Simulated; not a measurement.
**RbMnO₄: field gradients at two levels of theory**

Cell: an entry of the Crystallography Open Database (COD) whose atoms were relaxed with PBE, the cell held.

Space group Pnma (No. 62); a = 9.5411, b = 5.7392, c = 7.6363 Å.

| site | Wyckoff | site symmetry | x | y | z |
| --- | --- | --- | --- | --- | --- |
| Rb | 4c | .m. | 0.3156 | 0.2500 | 0.6571 |
| Mn | 4c | .m. | 0.4409 | 0.2500 | 0.1980 |
| O9 | 4c | .m. | 0.5970 | 0.2500 | 0.1192 |
| O13 | 4c | .m. | 0.3268 | 0.2500 | 0.0430 |
| O17 | 8d | 1 | 0.4191 | 0.0211 | 0.3177 |

One atom of each set is listed.

First run. Method: Kohn–Sham DFT, PBE, plane waves and PAW, scalar-relativistic, 420 eV cutoff, Γ-centred 3×4×3 k-points, Fermi–Dirac smearing 0.02 eV.

| site | V_zz (10²¹ V/m²) | η |
| --- | --- | --- |
| Rb | 2.38 | 0.82 |
| Mn | -0.45 | 0.35 |
| O9 | 4.29 | 0.10 |
| O13 | 4.40 | 0.14 |
| O17 | 4.78 | 0.15 |

Second run. The same atoms and settings, except that the functional is r2SCAN and the cutoff is 500 eV.

Q: Given the first result, estimate the second.

A: 

```csv
site,V_zz,η,change of V_zz
Rb,2.57,0.79,+0.19
Mn,-0.48,0.27,-0.03
O9,4.87,0.09,+0.58
O13,5.00,0.13,+0.60
O17,5.41,0.14,+0.63
```

The largest change of V_zz is on O17, from 4.78 to 5.41. In per cent, |V_zz| changes by +8 on Rb, +13 to +14 on O (all sites that start above 0.5).

Without spin–orbit coupling (the program notes it for Rb) the gradients can shift by some per cent, and by up to a factor of two, as the program warns.
For the second run: The largest force is 0.7 eV/Å, so the atoms aren't at the calculated equilibrium and relaxing them would move these values.

Time and hardware: two timed runs behind this (inputs of 24 atoms) took 2.7 min of wall time each, on one thread of Arm Neoverse V2. Launch command: `dft run input.yaml --threads 1 --pin off --max-ram 3072MiB --backend cpu --events-out ev --progress --plain --runs-dir out`. The hosts were shared, so the times are rough. The program was a development build.
